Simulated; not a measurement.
# CsAuF4: the band gap up the ladder of functionals

The task here is to estimate one member of a computed series from the others.

The runs shown are made with an electronic-structure code. PAW datasets, plane waves. Spin-unpolarised throughout; all numbers are computed.

### Starting point

The cell was relaxed beforehand with r2SCAN.

It is orthorhombic, Immm (No. 71); conventional cell a = 5.385 Å, b = 6.638 Å, c = 12.673 Å, 18.88 Å³ an atom. Near Cs stand 10 F at 2.96–3.29 Å; near Au stand 4 F at 1.93–1.94 Å; near Au stand 4 F at 1.93 Å; near F stand 1 Au at 1.93 Å; near F stand 1 Au at 1.94 Å.

As a file:

```
CELL_PARAMETERS angstrom
-2.69259 3.31893 6.33637
2.69259 -3.31893 6.33637
2.69259 3.31893 -6.33637
ATOMIC_POSITIONS crystal
Cs 0.21614 0.71614 0.50000
Cs 0.78386 0.28386 0.50000
Au 0.50000 0.50000 0.00000
Au 0.00000 0.00000 0.00000
F 0.20941 0.50000 0.70941
F 0.34721 0.34721 0.00000
F 0.68818 0.88986 0.79833
F 0.90847 0.11014 0.79833
F 0.79059 0.50000 0.29059
F 0.09153 0.88986 0.20167
F 0.65279 0.65279 0.00000
F 0.31182 0.11014 0.20167
```

Set-up of the first run:

input.yaml reads:

```yaml
crystal:
  lattice:
    - [-2.6925913994, 3.3189272233, 6.3363660444]
    - [2.6925913994, -3.3189272233, 6.3363660444]
    - [2.6925913994, 3.3189272233, -6.3363660444]
  atoms:
    - { symbol: Cs, position: [0.2161412988, 0.7161412988, 0.5] }
    - { symbol: Cs, position: [0.7838587012, 0.2838587012, 0.5] }
    - { symbol: Au, position: [0.5, 0.5, 0.0] }
    - { symbol: Au, position: [0.0, 0.0, 0.0] }
    - { symbol: F, position: [0.209413201, 0.5, 0.709413201] }
    - { symbol: F, position: [0.3472061608, 0.3472061608, 0.0] }
    - { symbol: F, position: [0.6881826575, 0.8898551476, 0.7983275099] }
    - { symbol: F, position: [0.9084723623, 0.1101448524, 0.7983275099] }
    - { symbol: F, position: [0.790586799, 0.5, 0.290586799] }
    - { symbol: F, position: [0.0915276377, 0.8898551476, 0.2016724901] }
    - { symbol: F, position: [0.6527938392, 0.6527938392, 0.0] }
    - { symbol: F, position: [0.3118173425, 0.1101448524, 0.2016724901] }
kpoints:
  mp_grid: { grid: [6, 6, 6] }
  band_path:
    path:
      - [[0.0, 0.0, 0.0], [0.5, 0.5, -0.5], [0.2951440378296, 0.7048559621704, -0.2951440378296]]
      - [[-0.2951440378296, 0.2951440378296, 0.2951440378296], [0.0, 0.0, 0.0], [0.3185890758746, -0.3185890758746, 0.3185890758746]]
      - [[0.6814109241254, 0.3185890758746, -0.3185890758746], [0.5, 0.5, -0.5]]
      - [[0.0, 0.0, 0.0], [-7.08191150891e-18, 0.5, 7.08191150891e-18], [0.25, 0.25, 0.25], [0.5, -4.242140796962e-17, 4.242140796962e-17], [0.0, 0.0, 0.0], [3.884824989567e-17, -3.884824989567e-17, 0.5], [0.25, 0.25, 0.25]]
    npoints: 10
hamiltonian:
  xc: pbe
scf:
  occupations: { method: fermi_dirac, width: 0.02 }
  n_extra_bands: 7
output:
  forces: true
  stress: true
  eigenvalues: true
  write_density: true
  write_potential: true
  elf: true
  volumetric_format: npy
```

Among the steps run: Band structure with PBE; r2SCAN at the same geometry; HSE06 at the same geometry; Single point with PBE+SOC; PBE0 at the same geometry.

One table of the session follows, with a row left open; its other results are not shown here.

| level | gap (eV) |
| --- | --- |
| PBE | 2.51 |
| r2SCAN | 2.93 |
| HSE06 | ? |
| PBE+SOC | 2.38 |
| PBE0 | 5.34 |

**Question.** Estimate the row for HSE06.

**Answer.** gap (eV): 4.55. In the column «gap (eV)» it lies between r2SCAN (2.93) and PBE0 (5.34).

Meshes: PBE 6×6×6, r2SCAN 6×6×6, HSE06 4×4×4, PBE+SOC 6×6×6, PBE0 4×4×4

The gap runs from 2.38 eV (PBE+SOC) to 5.34 eV (PBE0). PBE reaches 55 % of the HSE06 value, and r2SCAN 64 %. PBE0 lies 0.79 eV above HSE06, which differs from it by screening the long-range exchange.

Limits of these values: Warnings in the runs' records: stress scf threshold loose, stress exchange threshold loose.

Run times: 5 timed runs behind this (inputs of 12 atoms) took 6.6 s to 2.8 min of wall time each (median 42 s), on one NVIDIA H100 GPU, with 2 threads of AMD EPYC 7R13 (Zen 3). Among them: PBE band structure, 6.6 s; r2SCAN single point, 6.8 s; HSE06 single point, 2 min; PBE0 single point, 2.8 min. This isn't a like-for-like benchmark. The hosts were shared, so the times are rough. The program was a development build.
